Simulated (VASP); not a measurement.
# CuO (Tenorite) (C2/c) in VASP: settings compared

Aim: see how the results for CuO (Tenorite) move with the level of theory and the settings. Levels: PBE, LDA. Tasks: Wannier functions by SCDM, band structure.

All numbers are computed with VASP 6.6.1; they aren't measurements. Logs are shortened: lines on timing, memory, paths and dates and some standing lists are left out, and cuts for length are marked.

### 1 Starting point

It takes space group C2/c (No. 15, monoclinic). The conventional cell has a = 4.684 Å, b = 3.423 Å, c = 5.129 Å, α = 90.00°, β = 99.54°, γ = 90.00°. Cu (site symmetry -1) has 4 O at 1.95 to 1.96 Å as nearest neighbours. Around O (site symmetry 2) lie 4 Cu at 1.95 to 1.96 Å.

### 2 Wannier functions by SCDM, PBE

File POSCAR:

```
CuO
1.0
    2.3418500000     -1.7113000000      0.0000000000
    2.3418500000      1.7113000000      0.0000000000
   -0.8500274268      0.0000000000      5.0578693947
Cu O
2 2
Direct
    0.5000000000      0.0000000000      0.5000000000
    0.0000000000      0.5000000000      0.0000000000
    0.4184000000      0.5816000000      0.7500000000
    0.5816000000      0.4184000000      0.2500000000
```

File INCAR.step1:

```
  ALGO = Fast
  EDIFF = 1E-6
  ENCUT = 520
  GGA = PE
  ISIF = 2
  ISMEAR = 0
  LASPH = True
  LCHARG = True
  LREAL = False
  LWAVE = True
  NELM = 60
  PREC = Accurate
  SIGMA = 0.02
```

File INCAR.step2:

```
  ALGO = Fast
  EDIFF = 1E-6
  ENCUT = 520
  GGA = PE
  ICHARG = 11
  ISIF = 2
  ISMEAR = 0
  ISTART = 1
  ISYM = -1
  LASPH = True
  LCHARG = False
  LREAL = False
  LSCDM = True
  LWAVE = False
  NELM = 60
  NUM_WANN = 17
  PREC = Accurate
  SIGMA = 0.02
```

File KPOINTS:

```
k-points
0
Gamma
  5 5 3
```

File KPOINTS_OPT:

```
path GYFLI,I1ZF1,YX1,XGN,MG
12
line-mode
reciprocal
 0.0000000000  0.0000000000  0.0000000000  G
-0.5000000000 -0.5000000000  0.0000000000  Y

-0.5000000000 -0.5000000000  0.0000000000  Y
-0.5247847702 -0.5247847702  0.3275098836  F

-0.5247847702 -0.5247847702  0.3275098836  F
-0.5000000000 -0.5000000000  0.5000000000  L

-0.5000000000 -0.5000000000  0.5000000000  L
-0.6335075857 -0.3664924143  0.5000000000  I

-0.3664924143  0.3664924143  0.5000000000  I1
 0.0000000000  0.0000000000  0.5000000000  Z

 0.0000000000  0.0000000000  0.5000000000  Z
-0.4752152298 -0.4752152298  0.6724901164  F1

-0.5000000000 -0.5000000000  0.0000000000  Y
-0.6127316330 -0.3872683670  0.0000000000  X1

-0.3872683670  0.3872683670  0.0000000000  X
 0.0000000000  0.0000000000  0.0000000000  G

 0.0000000000  0.0000000000  0.0000000000  G
-0.5000000000  0.0000000000  0.0000000000  N

-0.5000000000  0.0000000000  0.5000000000  M
 0.0000000000  0.0000000000  0.0000000000  G
```

File KPOINTS_WAN:

```
path GYFLI,I1ZF1,YX1,XGN,MG
12
line-mode
reciprocal
 0.0000000000  0.0000000000  0.0000000000  G
-0.5000000000 -0.5000000000  0.0000000000  Y

-0.5000000000 -0.5000000000  0.0000000000  Y
-0.5247847702 -0.5247847702  0.3275098836  F

-0.5247847702 -0.5247847702  0.3275098836  F
-0.5000000000 -0.5000000000  0.5000000000  L

-0.5000000000 -0.5000000000  0.5000000000  L
-0.6335075857 -0.3664924143  0.5000000000  I

-0.3664924143  0.3664924143  0.5000000000  I1
 0.0000000000  0.0000000000  0.5000000000  Z

 0.0000000000  0.0000000000  0.5000000000  Z
-0.4752152298 -0.4752152298  0.6724901164  F1

-0.5000000000 -0.5000000000  0.0000000000  Y
-0.6127316330 -0.3872683670  0.0000000000  X1

-0.3872683670  0.3872683670  0.0000000000  X
 0.0000000000  0.0000000000  0.0000000000  G

 0.0000000000  0.0000000000  0.0000000000  G
-0.5000000000  0.0000000000  0.0000000000  N

-0.5000000000  0.0000000000  0.5000000000  M
 0.0000000000  0.0000000000  0.0000000000  G
```

Potentials or basis: VASP PAW PBE potentials, release 64 (Cu, O).

Started as:

```console
$ cat potpaw_PBE.64/Cu/POTCAR potpaw_PBE.64/O/POTCAR > POTCAR
$ cp INCAR.step1 INCAR
$ mpirun -np 1 vasp_std > vasp.out
$ cp INCAR.step2 INCAR
$ mpirun -np 1 vasp_std > vasp.out
```

OUTCAR:

```text
EDIFF = 1E-6
   ENCUT = 520
   GGA = PE
   ICHARG = 11
   ISIF = 2
   ISMEAR = 0
   ISTART = 1
   ISYM = -1
   LASPH = True
   LREAL = False
   NELM = 60
   PREC = Accurate

 ion  position               nearest neighbor table
   1  0.500  0.000  0.500-   3 1.95   4 1.95   4 1.96   3 1.96
   2  0.000  0.500  0.000-   4 1.95   3 1.95   4 1.96   3 1.96
   3  0.418  0.582  0.750-   2 1.95   1 1.95   2 1.96   1 1.96
   4  0.582  0.418  0.250-   1 1.95   2 1.95   2 1.96   1 1.96

IMPORTANT INFORMATION: All symmetrisations will be switched off!
NOSYMM: (Re-)initialisation of all symmetry stuff for point group C_1.

----------------------------------------------------------------------------------------

                                     Primitive cell

  volume of cell :      40.5399

  direct lattice vectors                    reciprocal lattice vectors
     2.341850000 -1.711300000  0.000000000     0.213506416 -0.292175539  0.035881968
     2.341850000  1.711300000  0.000000000     0.213506416  0.292175539  0.035881968
    -0.850027427  0.000000000  5.057869395     0.000000000  0.000000000  0.197711709

  length of vectors
     2.900484289  2.900484289  5.128800000     0.363646877  0.363646877  0.197711709

  position of ions in fractional coordinates (direct lattice)
     0.500000000  0.000000000  0.500000000
     0.000000000  0.500000000  0.000000000
     0.418400000  0.581600000  0.750000000
     0.581600000  0.418400000  0.250000000

  ion indices of the primitive-cell ions
   primitive index   ion index
                 1           1
                 2           2
                 3           3
                 4           4

----------------------------------------------------------------------------------------

 KPOINTS: k-points

Automatic generation of k-mesh.
 Grid dimensions read from file:
 generate k-points for:    5    5    3

 Generating k-lattice:

  Cartesian coordinates                     Fractional coordinates (reciprocal lattice)
     0.042701283 -0.058435108  0.007176394     0.200000000  0.000000000  0.000000000
     0.042701283  0.058435108  0.007176394     0.000000000  0.200000000  0.000000000
     0.000000000  0.000000000  0.065903903     0.000000000  0.000000000  0.333333333

  Length of vectors
     0.072729375  0.072729375  0.065903903

  Shift w.r.t. Gamma in fractional coordinates (k-lattice)
     0.000000000  0.000000000  0.000000000

 Subroutine IBZKPT returns following result:
 ===========================================

 Found     75 irreducible k-points:

 Following reciprocal coordinates:
            Coordinates               Weight
  0.000000  0.000000  0.000000      1.000000
  0.200000 -0.000000  0.000000      1.000000
  0.400000 -0.000000  0.000000      1.000000
 -0.400000  0.000000  0.000000      1.000000
 -0.200000  0.000000 -0.000000      1.000000
 -0.000000  0.200000  0.000000      1.000000
[... 16 lines left out ...]
  0.400000 -0.200000  0.000000      1.000000
 -0.400000 -0.200000 -0.000000      1.000000
 [... further k-points ...]
   k-points           NKPTS =     75   k-points in BZ     NKDIM =     75   number of bands    NBANDS=     21
   number of dos      NEDOS =    301   number of ions     NIONS =      4
   total plane-waves  NPLWV =  23040
   dimension x,y,z NGX =    24 NGY =   24 NGZ =   40
   dimension x,y,z NGXF=    48 NGYF=   48 NGZF=   80
   ions per type =               2   2
   NGX,Y,Z   is equivalent  to a cutoff of  13.76, 13.76, 12.97 a.u.
   NGXF,Y,Z  is equivalent  to a cutoff of  27.51, 27.51, 25.93 a.u.
 SYSTEM =  unknown system
   PREC   = accura    normal or accurate (medium, high low for compatibility)
   ISTART =      1    job   : 0-new  1-cont  2-samecut
   ICHARG =     11    charge: 1-file 2-atom 10-const
   ISPIN  =      1    spin polarized calculation?
   LNONCOLLINEAR =      F non collinear calculations
   LSORBIT =      F    spin-orbit coupling
   LASPH  =      T    aspherical Exc in radial PAW
   ENCUT  =  520.0 eV  38.22 Ry    6.18 a.u.   5.39  5.39  9.54*2*pi/ulx,y,z
   NELM   =     60;   NELMIN=  2; NELMDL=  0     # of ELM steps
   EDIFF  = 0.1E-05   stopping-criterion for ELM
   LREAL  =      F    real-space projection
   EDIFFG = 0.1E-04   stopping-criterion for IOM
   NSW    =      0    number of steps for IOM
   IBRION =     -1    ionic relax: 0-MD 1-quasi-New 2-CG
   NFREE  =      0    steps in history (QN), initial steepest desc. (CG)
   ISIF   =      2    stress and relaxation
   ISYM   =     -1    0-nonsym 1-usesym 2-fastsym
   POTIM  = 0.5000    time-step for ionic-motion
   TEBEG  =    0.0;   TEEND  =   0.0 temperature during run
   PSTRESS=    0.0 pullay stress
   NELECT =      34.0000    total number of electrons
   NUPDOWN=      -1.0000    fix difference up-down
   EMIN   =  10.00;   EMAX   =-10.00  energy-range for DOS
   EFERMI =   0.00;   METHOD = LEGACY
   ISMEAR =     0;   SIGMA  =   0.02  broadening in eV -4-tet -1-fermi 0-gaus
   EFERMI_NEDOS =   21; number of points for ismear=-14 and -15
   IALGO  =     68    algorithm
   IMIX   =      4    mixing-type and parameters
     AMIX     =   0.40;   BMIX     =  1.00
     AMIX_MAG =   1.60;   BMIX_MAG =  1.00
  volume/ion in A,a.u.               =      10.13        68.39
  Fermi-wavevector in a.u.,A,eV,Ry     =   1.543856  2.917465 32.429379  2.383492
  Thomas-Fermi vector in A             =   2.649460
   LORBIT       =      0    0 simple, 1 ext, 2 COOP (PROOUT), +10 PAW based schemes
   GGA     = PE    functional components
   LHFCALC =     F    Hartree Fock is set to
   AEXX    =    0.0000 exact exchange contribution
   IVDW    =     0    specifies the selected vdW correction
   LEPSILON=     F    determine dielectric tensor
   LRPA    =     F    only Hartree local field effects (RPA)
 non-spin polarized calculation
 RMM-DIIS sequential band-by-band and
 Gauss-broadening in eV      SIGMA  =   0.02
  energy-cutoff  :      520.00
  volume of cell :       40.54
 maximum number of plane-waves:      1129
 NGX is ok and might be reduce to    24

 number of electron      34.0000001 magnetization

 Free energy of the ion-electron system (eV)
  ---------------------------------------------------
  ext. energy  EPLUGINS =         0.00000000
  ---------------------------------------------------
  free energy    TOTEN  =       -19.54942410 eV

  energy without entropy =      -19.54863685  energy(sigma->0) =      -19.54903047

 E-fermi :   5.7267     XC(G=0): -11.9153

 val. band max:        5.7068783625   @ k =   0.2000   0.4000   0.3333
 cond. band min:       5.7327920638   @ k =   0.4000  -0.0000   0.0000
 fundamental gap:      0.0259137013
 Fermi energy:         5.7266952936

 k-point     1 :       0.0000    0.0000    0.0000
  band No.  band energies     occupation
      1     -14.2172      2.00000
      2     -12.8904      2.00000
      3      -2.4482      2.00000
      4       0.1854      2.00000
      5       0.5743      2.00000
      6       2.3874      2.00000
[... 13 lines left out ...]
     20      11.7711      0.00000
     21      13.8910      0.00000

 k-point     2 :       0.2000   -0.0000    0.0000
  band No.  band energies     occupation
      1     -13.9666      2.00000
      2     -12.8112      2.00000
      3      -2.0427      2.00000
      4       0.1015      2.00000
      5       0.3936      2.00000
      6       0.6427      2.00000
[... 13 lines left out ...]
     20      12.9693      0.00000
     21      13.2849      0.00000

 k-point     3 :       0.4000   -0.0000    0.0000
  band No.  band energies     occupation
      1     -13.5158      2.00000
      2     -12.6804      2.00000
      3      -1.3821      2.00000
      4      -1.2373      2.00000
      5      -0.0209      2.00000
      6       0.5726      2.00000
[... 13 lines left out ...]
     20      11.4380      0.00000
     21      13.6151      0.00000

 k-point     4 :      -0.4000    0.0000    0.0000
  band No.  band energies     occupation
      1     -13.5158      2.00000
      2     -12.6804      2.00000
      3      -1.3821      2.00000
      4      -1.2373      2.00000
      5      -0.0209      2.00000
      6       0.5726      2.00000
[... 13 lines left out ...]
     20      11.4382      0.00000
     21      15.8258      0.00000

 k-point     5 :      -0.2000    0.0000   -0.0000
  band No.  band energies     occupation
      1     -13.9666      2.00000
      2     -12.8112      2.00000
      3      -2.0427      2.00000
      4       0.1015      2.00000
      5       0.3936      2.00000
      6       0.6427      2.00000
[... 13 lines left out ...]
     20      12.9693      0.00000
     21      13.2871      0.00000
[... 382 lines left out ...]
     20      12.9694      0.00000
     21      13.2858      0.00000

 k-point    22 :       0.2000   -0.2000    0.0000
  band No.  band energies     occupation
      1     -13.6700      2.00000
      2     -12.7131      2.00000
      3      -1.5703      2.00000
      4      -0.0602      2.00000
      5       0.0014      2.00000
      6       0.3146      2.00000
[... 13 lines left out ...]
     20      12.3127      0.00000
     21      14.8242      0.00000

 k-point    23 :       0.4000   -0.2000    0.0000
  band No.  band energies     occupation
      1     -13.2963      2.00000
      2     -12.6245      2.00000
      3      -1.1853      2.00000
      4      -0.9980      2.00000
      5       0.0442      2.00000
      6       0.3699      2.00000
[... 13 lines left out ...]
     20      12.0365      0.00000
     21      16.9421      0.00000

 k-point    24 :      -0.4000   -0.2000   -0.0000
  band No.  band energies     occupation
      1     -13.3972      2.00000
      2     -12.6703      2.00000
      3      -1.1208      2.00000
      4      -0.9937      2.00000
      5       0.3161      2.00000
      6       0.4376      2.00000
[... 13 lines left out ...]
     20      11.9173      0.00000
     21      15.5977      0.00000

 [... further k-points ...]

------------------------ aborting loop because EDIFF is reached ----------------------------------------

  FORCE on cell =-STRESS in cart. coord.  units (eV):
  Direction    XX          YY          ZZ          XY          YZ          ZX
  --------------------------------------------------------------------------------------
  -------------------------------------------------------------------------------------
  Total        0.8877011      1.0870745      1.0099585     -0.0000087     -0.0000078     -0.3938229
  in kB       35.0828217     42.9622551     39.9145555     -0.0003442     -0.0003099    -15.5642704
  external PRESSURE =      39.3198774 kB  Pullay stress =       0.0000000 kB

 VOLUME and BASIS-vectors are now :
 -----------------------------------------------------------------------------
  energy-cutoff  :      520.00
  volume of cell :       40.54
      direct lattice vectors                 reciprocal lattice vectors
     2.341850000 -1.711300000  0.000000000     0.213506416 -0.292175539  0.035881968
     2.341850000  1.711300000  0.000000000     0.213506416  0.292175539  0.035881968
    -0.850027427  0.000000000  5.057869395     0.000000000  0.000000000  0.197711709

 POSITION                                       TOTAL-FORCE (eV/Angst)
 -----------------------------------------------------------------------------------
      0.74591     -0.85565      2.52893         0.000001     -0.000001      0.000001
      1.17092      0.85565      0.00000        -0.000002      0.000002      0.000002
      1.70433      0.27928      3.79340         0.000007     -0.215689     -0.000022
      2.12934     -0.27928      1.26447        -0.000006      0.215688      0.000019
 -----------------------------------------------------------------------------------
    total drift:                                0.000003     -0.000001      0.000004

  FREE ENERGIE OF THE ION-ELECTRON SYSTEM (eV)
  ---------------------------------------------------
  free  energy   TOTEN  =       -19.5494240977 eV

  energy  without entropy=      -19.5486368507  energy(sigma->0) =      -19.54903047
```

It took 44 s on 1 thread of Intel Xeon 6975P-C (Granite Rapids), shared host; peak memory 0.24 GiB.

Results:

```
Band gap along the path : none (metal or under the smearing width)
```

Levels at the corners of the path, in eV from the Fermi level:
| point | band 15 | band 16 | band 17 | band 18 | band 19 | band 20 |
| --- | --- | --- | --- | --- | --- | --- |
| Γ | -2.18 | -1.68 | 0.20 | 0.93 | 1.72 | 6.04 |
| Y | -1.68 | -1.23 | -0.67 | 1.05 | 3.36 | 7.11 |
| Y | -1.68 | -1.23 | -0.67 | 1.05 | 3.36 | 7.11 |
| F | -1.35 | -1.35 | -0.68 | 0.17 | 4.26 | 6.17 |
| F | -1.35 | -1.35 | -0.68 | 0.17 | 4.26 | 6.17 |
| L | -1.32 | -1.32 | -0.44 | -0.44 | 5.23 | 5.23 |
| L | -1.32 | -1.32 | -0.44 | -0.44 | 5.23 | 5.23 |
| I | -1.51 | -1.51 | -0.31 | -0.31 | 5.86 | 5.86 |
| I1 | -1.51 | -1.51 | -0.31 | -0.31 | 5.86 | 5.86 |
| Z | -1.53 | -1.53 | 0.23 | 0.23 | 3.94 | 3.94 |
| Z | -1.53 | -1.53 | 0.23 | 0.23 | 3.94 | 3.94 |
| F1 | -1.35 | -1.35 | -0.68 | 0.17 | 4.26 | 6.17 |
| Y | -1.68 | -1.23 | -0.67 | 1.05 | 3.36 | 7.11 |
| X1 | -1.41 | -1.35 | -1.32 | 0.87 | 4.88 | 7.21 |
| X | -1.41 | -1.35 | -1.32 | 0.87 | 4.88 | 7.21 |
| Γ | -2.18 | -1.68 | 0.20 | 0.93 | 1.72 | 6.04 |
| Γ | -2.18 | -1.68 | 0.20 | 0.93 | 1.72 | 6.04 |
| N | -1.52 | -1.43 | -0.01 | 0.24 | 4.88 | 6.32 |
| M | -1.75 | -1.62 | -0.11 | 0.73 | 5.13 | 6.55 |
| Γ | -2.18 | -1.68 | 0.20 | 0.93 | 1.72 | 6.04 |

Caveat: the k mesh is coarse (spacing up to 0.46 Å⁻¹), so the values aren't converged; the run has no spin polarisation; semilocal functionals often make such compounds metallic where correlation or magnetic order opens a gap, which also shifts bond lengths.

(Continued in part 2 of 2.)
